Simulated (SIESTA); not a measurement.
# CuPd (Skaergaardite) under changes of volume

One of the cells (13.339 Å³/atom); the others are scaled copies at fixed shape and fractional positions:

```
Pd Cu
1.0
     2.98800    0.00000    0.00000
     0.00000    2.98800    0.00000
     0.00000    0.00000    2.98800
Pd Cu
1 1
Direct
  0.50000 0.50000 0.50000
  0.00000 0.00000 0.00000
```

- Program: SIESTA 5.4.2
- Functional: PBEsol
- Potentials or basis: PseudoDojo 0.4 standard (PBEsol files)
- Basis: DZP (energy shift 0.003 Ry; two zetas on semicore shells)
- Grid cutoff: 800 Ry
- Energy shift: 0.003 Ry
- k mesh: 9 × 9 × 9
- Occupations: fermi-dirac, width 0.05 eV
- Spin: no spin polarisation

```csv
volume (Å³/atom),energy over the lowest point (meV/atom),pressure (GPa)
12.538,12.24,8.4
12.805,2.56,3.6
13.072,0.00,-0.3
13.339,?,?
13.605,11.65,-6.6
13.872,25.12,-9.5
14.139,42.86,-11.6
```

What does the run at 13.339 Å³/atom give?

Energy over the lowest point 3.26 meV/atom; pressure -3.5 GPa.

Worked out: A Birch-Murnaghan fit of order 3 (a polynomial in V^(-2/3)) to the other rows has its minimum at 13.06 Å³/atom with B0 = V·E''(V) = 178 GPa and B' = 4.5. It gives 3.12 meV/atom at 13.339 Å³/atom, against the run's 3.26, and -dE/dV = -3.6 GPa, against -3.5.

Energies are extrapolated to zero smearing.

Caveats: short orbitals over semicore shells can move pressures by several GPa; the basis of atomic orbitals isn't converged, which shifts pressures, moduli and gaps.

Run times: 7 timed runs behind this (PBEsol single point; inputs of 2 atoms) needed 63 to 74 s of wall time each (median 66 s), on one thread of Arm Neoverse V2. Launch command of the longest: `siesta CuPd.fdf > CuPd.out 2>&1`. The hosts were shared, so the times are rough.
